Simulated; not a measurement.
**How much do the gradients of S2O5F2 depend on the method?**

Cell: a Materials Project structure (computed, not necessarily an observed phase).

Space group P-42_1c (No. 114); a = 7.4942, c = 9.2495 Å.

```
site  Wyckoff  site symmetry       x       y       z
   S       8e              1  0.5784  0.1739  0.6358
  O9       8e              1  0.5249  0.7908  0.5124
 O10       8e              1  0.3858  0.7046  0.7470
 O17       4d            2..  0.5000  0.0000  0.2183
   F       8e              1  0.5934  0.2576  0.0846
```

One atom of each set is listed.

First run. Level of theory: DFT, PBE, plane waves and PAW, scalar-relativistic, 420 eV cutoff, Γ-centred 3×3×3 k-points, Fermi–Dirac smearing 0.02 eV.

```tsv
site	V_zz (10²¹ V/m²)	η
S	-10.64	0.35
O9	11.07	0.12
O10	10.96	0.18
O17	17.15	0.64
F	24.2	0.10
```

Second run. The same atoms and settings, except that the functional is r2SCAN and the cutoff is 500 eV.

Q: What does the second run give?

A: 

| site | V_zz | η | change of V_zz |
| --- | --- | --- | --- |
| S | -11.40 | 0.36 | -0.76 |
| O9 | 11.48 | 0.12 | +0.41 |
| O10 | 11.36 | 0.18 | +0.40 |
| O17 | 17.68 | 0.65 | +0.53 |
| F | 25.2 | 0.09 | +0.94 |

The largest change of V_zz is on F, from 24.2 to 25.2. In per cent, |V_zz| changes by +7 on S, +3 to +4 on O, +4 on F (all sites that start above 0.5).

For the first run: At this cell the PBE pressure is 7 GPa, so with PBE the cell would grow if it were relaxed. The entry's cell may itself be off. The largest force is 1.4 eV/Å, so the atoms aren't at the calculated equilibrium and relaxing them would move these values.
For the second run: The largest force is 0.6 eV/Å, so the atoms aren't at the calculated equilibrium and relaxing them would move these values.

Run times: of two timed runs behind this (inputs of 36 atoms), the shorter took 74 s of wall time and the longer 2.6 min, on one thread of Arm Neoverse V2. Launch command: `dft run input.yaml --threads 1 --pin off --max-ram 2560MiB --backend cpu --events-out ev --progress --plain --runs-dir out`. The hosts were shared, so the times are rough. The program was a development build.
